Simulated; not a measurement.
# HgTe: pressure against volume scale

Results calculated with an electronic-structure code, not measured. Periodic Kohn-Sham DFT of a crystal at fixed atoms, scaled to volume_scale times the given cell; pressure positive in compression, energy less spherical unpolarised free atoms, largest_vzz the field gradient of largest size among the nuclei.

The cell before it is scaled or strained (space group Fm-3m, No. 225):
```
cell vectors (Å)
   0.0000     2.9215     2.9215
   2.9215     0.0000     2.9215
   2.9215     2.9215     0.0000
atoms (fractions of the cell vectors)
Hg  0.00000  0.00000  0.00000
Te  0.50000  0.50000  0.50000
```

Settings of every row: method all-electron PAW; functional PBEsol; relativity scalar; k mesh 12x12x12; filling fermi-dirac; smearing width 0.08 eV; nucleus gaussian.

Atom start moment: 0 on all atoms.

Limits: no spin-orbit coupling on heavy atoms.

| row | volume scale | V (Å³/atom) | pressure (GPa) |
| --- | --- | --- | --- |
| 1 | 0.94 | 23.439 | 12.471 |
| 2 | 0.96 | 23.938 | 10.087 |
| 3 | 0.98 | 24.437 | 7.961 |
| 4 | 0.99 | 24.686 | 6.987 |
| 5 | 1 | 24.935 | 6.067 |
| 6 | 1.01 | 25.185 | ? |
| 7 | 1.02 | 25.434 | 4.381 |
| 8 | 1.04 | 25.933 | 2.878 |
| 9 | 1.06 | 26.432 | 1.541 |

Question: what pressure should row 6 give?

Worked fit of pressure. Take u = (V_r/V)^(2/3) − 1 with V_r = 24.81 Å³ an atom, which is twice the finite (Eulerian) strain; such expansions in the strain, on which the Birch-Murnaghan equation of state is built, carry the rest volume and the bulk modulus. The shown rows have u = 0.03862, 0.02414, 0.01015, 0.00335, -0.00334, -0.01642, -0.02908, -0.04134. Least squares give pressure = 6.5227 + 137.291 × u + 420.26 × u² + 339 × u³ GPa; a parabola predicts inner rows, each left out in turn, worse (root mean square 0.0054 against 0.0015 GPa). The rows lie off it by 0.000, 0.000, 0.001, 0.000, -0.002, 0.001, 0.001, 0.000. The withheld row has u = -0.00995, so the fit gives 6.5227 + 137.291 × (-0.00995) + 420.26 × (-0.00995)² + 339 × (-0.00995)³ = 5.198 GPa.

The calculation gave 5.2 GPa. The fit lies 0.002 GPa (0.018 % of the column's range) below it; its largest miss of a shown row is 0.002 GPa.

Cost: 9 timed runs behind this (inputs of 2 atoms) took 9.8 to 12 s of wall time each (median 10 s), on one thread of Arm Neoverse V1 or Intel Xeon 6975P-C (Granite Rapids). Launch command: `dft run input.yaml --threads 1 --pin off --max-ram 3072MiB --backend cpu --events-out ev --progress --plain --runs-dir out`. The hosts were shared, so the times are rough. The program was a development build.
